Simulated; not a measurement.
AgAu3: phonon entropy and phonon heat capacity against temperature

All results are calculated. Harmonic vibrational free energy, entropy and heat capacity at constant volume, per atom, from the force constants of a q mesh, imaginary modes left out; plane waves with PAW datasets, Gamma-centred k mesh.

Structure of every row (space group Pm-3m, No. 221):
```
cell vectors (Å)
   4.1519     0.0000     0.0000
   0.0000     4.1519     0.0000
   0.0000     0.0000     4.1519
atoms (fractions of the cell vectors)
Ag  0.50000  0.50000  0.50000
Au  0.50000  0.00000  0.00000
Au  0.00000  0.50000  0.00000
Au  0.00000  0.00000  0.50000
```

Settings of every row: functional PBE; dispersion none; spin none; wave cutoff 420 eV; k mesh 10x10x10; occupations fermi dirac; smearing width 0.15 eV; pressure 0 GPa; phonon method linear response; q mesh 2x2x2.

Limits: coarse q mesh; metal sensitive to the k mesh; no spin-orbit coupling, which can matter with elements this heavy; the cell comes from a prototype or a list of computed structures and needn't be the stable phase.

| row | temperature (K) | phonon entropy (kB/atom) | phonon heat capacity (kB/atom) | phonon free energy (meV/atom) |
| --- | --- | --- | --- | --- |
| 1 | 200 | 4.682 | 2.891 | -27.1 |
| 2 | 300 | 5.867 | 2.951 | -72.9 |
| 3 | 400 | 6.72 | 2.972 | -127.3 |
| 4 | 500 | 7.384 | 2.982 | -188.1 |
| 5 | 600 | 7.928 | 2.987 | -254.2 |
| 6 | 700 | ? | ? | ? |
| 7 | 800 | 8.789 | 2.993 | -398.6 |
| 8 | 900 | 9.141 | 2.994 | -475.9 |
| 9 | 1000 | 9.457 | 2.995 | -556 |

Question: what phonon entropy and phonon heat capacity should row 6 give?

Worked fit of phonon entropy. Entropy rises as the heat capacity times the change of ln T, so take t = ln(T / 300 K). The shown rows have t = -0.4055, 0, 0.2877, 0.5108, 0.6931, 0.9808, 1.0986, 1.204. Least squares give phonon entropy = 5.8705 + 2.94665 × t + 0.02787 × t² kB/atom; a straight line predicts inner rows, each left out in turn, worse (root mean square 0.0069 against 0.0025 kB/atom). The rows lie off it by 0.002, -0.003, -0.001, 0.001, 0.002, 0.002, 0.000, -0.002. The slope at t = 0, 2.95 kB/atom, estimates the heat capacity at 300 K. The withheld row has t = 0.8473, so the fit gives 5.8705 + 2.94665 × (0.8473) + 0.02787 × (0.8473)² = 8.387 kB/atom.

The calculation gave 8.389 kB/atom. The fit lies 0.002 kB/atom (0.042 % of the column's range) below it; its largest miss of a shown row is 0.003 kB/atom.

Worked fit of phonon heat capacity. At high temperature a harmonic heat capacity falls short of its limit by a term in 1/T², so take t = (100 K / T)². The shown rows have t = 0.25, 0.11111, 0.0625, 0.04, 0.02778, 0.01562, 0.01235, 0.01. Their means are 0.06617 and 2.9706 kB/atom; the sums about the means are S_tt = 0.04659 and S_ty = -0.02021, whose ratio is the slope. Least squares give phonon heat capacity = 2.9993 − 0.4337 × t kB/atom. All shown rows lie on it to the printed digit. The constant, 2.9993 kB/atom, is to be held against the harmonic limit of 3 k_B an atom. The withheld row has t = 0.02041, so the fit gives 2.9993 − 0.4337 × (0.02041) = 2.990 kB/atom.

The calculation gave 2.991 kB/atom. The fit lies 0.001 kB/atom (0.96 % of the column's range) below it, one unit of the last digit.

The other values of row 6: phonon free energy -324.5 meV/atom.

The PBE phonon run behind this took 12 min of wall time on 2 threads of Arm Neoverse V1, with a peak memory of 1.8 GiB. Command: `dft run input.yaml --threads 2 --pin off --max-ram 6144MiB --backend cpu --events-out ev --progress --plain --runs-dir out`. The host was shared, and the program was a development build.
